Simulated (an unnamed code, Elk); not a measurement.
Bands of NbRh

```xyz
2
Lattice="2.8420 0.0000 0.0000 0.0000 2.8420 0.0000 0.0000 0.0000 3.8090" Properties=species:S:1:pos:R:3 pbc="T T T"
Nb    0.0000    0.0000    0.0000
Rh    1.4210    1.4210    1.9045
```

Atoms are numbered in the order listed.

The conventional cell has a = 2.842 Å, b = 2.842 Å, c = 3.809 Å, α = 90.00°, β = 90.00°, γ = 90.00°. Nb (atom 1) has 8 Rh at 2.77 Å and 4 Nb at 2.84 Å as nearest neighbours. Around Rh (atom 2) lie 8 Nb at 2.77 Å and 4 Rh at 2.84 Å.

The geometry is COD entry 2310202, unchecked; take it as a test cell.

These are results of DFT, PBE, all-electron APW+lo, Dirac cores, scalar-relativistic bands with second-variational spin-orbit coupling in Elk 11.2.3 with local patches, not measurements.

Sampling and basis: a Γ-centred 10×10×8 k mesh, Fermi–Dirac smearing of 0.0272 eV, R·Kmax = 8 on the mean sphere radius, lmax = 10, no spin polarisation; the unnamed code's LAPW agrees with Elk's plain run of this crystal in finding no gap (where the two part, Elk's levels and gaps are left out); second-variational spin–orbit splittings of p shells run somewhat low.

Points in fractions of the reciprocal vectors of this cell: Γ (0, 0, 0), X (0, 0.5, 0), M (0.5, 0.5, 0), Z (0, 0, 0.5), R (0, 0.5, 0.5), A (0.5, 0.5, 0.5). The path joins them by straight lines in the order Γ–X–M–Γ–Z–R–A–Z–X; legs that retrace an earlier one aren't tabulated. Energies are in eV from the Fermi level.

Q: Metal or insulator at this level of theory?

A: No gap opens: metallic or semimetallic.

Q: Tabulate bands 26 to 33, counted from the lowest band of the run, along the path.

A: 
| k (1/Å) | point | band 26 | band 27 | band 28 | band 29 | band 30 | band 31 | band 32 | band 33 |
| --- | --- | --- | --- | --- | --- | --- | --- | --- | --- |
| 0.00 | Γ | -2.23 | -0.99 | -0.99 | -0.66 | -0.66 | 1.19 | 1.19 | 4.08 |
| 0.37 |  | -2.09 | -1.03 | -1.03 | -0.62 | -0.62 | 1.24 | 1.24 | 1.32 |
| 0.74 |  | -1.69 | -1.51 | -1.51 | -0.88 | -0.88 | -0.80 | -0.80 | 1.83 |
| 1.11 | X | -1.83 | -1.61 | -1.61 | -1.47 | -1.47 | -1.30 | -1.30 | 1.23 |
| 1.47 |  | -3.05 | -1.33 | -1.33 | 0.36 | 0.36 | 0.66 | 0.66 | 1.15 |
| 1.84 |  | -1.01 | 1.19 | 1.19 | 1.33 | 1.33 | 2.67 | 2.67 | 2.70 |
| 2.21 | M | 0.54 | 1.37 | 1.37 | 3.35 | 3.35 | 3.43 | 3.43 | 3.67 |
| 2.52 |  | -0.52 | 0.75 | 0.75 | 2.18 | 2.18 | 2.83 | 2.83 | 3.11 |
| 2.84 |  | -2.22 | -1.10 | -1.10 | 1.28 | 1.28 | 1.41 | 1.41 | 1.69 |
| 3.15 |  | -2.21 | -1.58 | -1.58 | 0.26 | 0.26 | 0.40 | 0.40 | 1.38 |
| 3.46 |  | -2.10 | -0.99 | -0.99 | -0.62 | -0.62 | 1.19 | 1.19 | 1.72 |
| 3.77 | Γ | -2.23 | -0.99 | -0.99 | -0.66 | -0.66 | 1.19 | 1.19 | 4.08 |
| 4.05 |  | -2.08 | -1.29 | -1.29 | -0.64 | -0.64 | 0.75 | 0.75 | 3.40 |
| 4.32 |  | -1.88 | -1.69 | -1.69 | -0.55 | -0.55 | -0.48 | -0.48 | 1.96 |
| 4.60 | Z | -1.77 | -1.47 | -1.47 | -1.36 | -1.36 | -0.51 | -0.51 | 1.28 |
| 4.97 |  | -2.01 | -1.69 | -1.69 | -1.28 | -1.28 | -1.12 | -1.12 | 2.07 |
| 5.34 |  | -2.11 | -1.45 | -1.45 | -0.90 | -0.90 | 0.28 | 0.28 | 2.48 |
| 5.70 | R | -2.29 | -0.44 | -0.44 | 1.02 | 1.02 | 1.08 | 1.08 | 1.61 |
| 6.07 |  | -2.11 | -0.51 | -0.51 | 0.02 | 0.02 | 0.39 | 0.39 | 0.95 |
| 6.44 |  | -2.44 | -1.46 | -1.46 | -1.38 | -1.38 | 0.71 | 0.71 | 2.34 |
| 6.81 | A | -1.99 | -1.90 | -1.90 | -1.31 | -1.31 | 0.56 | 0.56 | 2.74 |
| 7.12 |  | -2.37 | -2.20 | -2.20 | -1.25 | -1.25 | 0.66 | 0.66 | 2.62 |
| 7.44 |  | -2.80 | -2.02 | -2.02 | -1.66 | -1.66 | 0.96 | 0.96 | 1.91 |
| 7.75 |  | -2.62 | -1.80 | -1.80 | -1.58 | -1.58 | 0.29 | 0.29 | 1.39 |
| 8.06 |  | -1.97 | -1.78 | -1.78 | -1.04 | -1.04 | -0.96 | -0.96 | 1.68 |
| 8.37 | Z | -1.77 | -1.47 | -1.47 | -1.36 | -1.36 | -0.51 | -0.51 | 1.28 |
| 8.72 |  | -1.82 | -1.32 | -1.32 | -1.10 | -1.10 | -0.88 | -0.88 | 1.41 |
| 9.06 |  | -2.08 | -1.32 | -1.32 | -0.79 | -0.79 | -0.41 | -0.41 | 1.39 |
| 9.41 |  | -1.91 | -1.51 | -1.51 | -1.09 | -1.09 | -0.85 | -0.85 | 1.77 |
| 9.75 | X | -1.83 | -1.61 | -1.61 | -1.47 | -1.47 | -1.30 | -1.30 | 1.23 |

Wall time with 2 atoms in the input: unnamed code, 81 s on one thread of Arm Neoverse V1. The unnamed code was a development build.
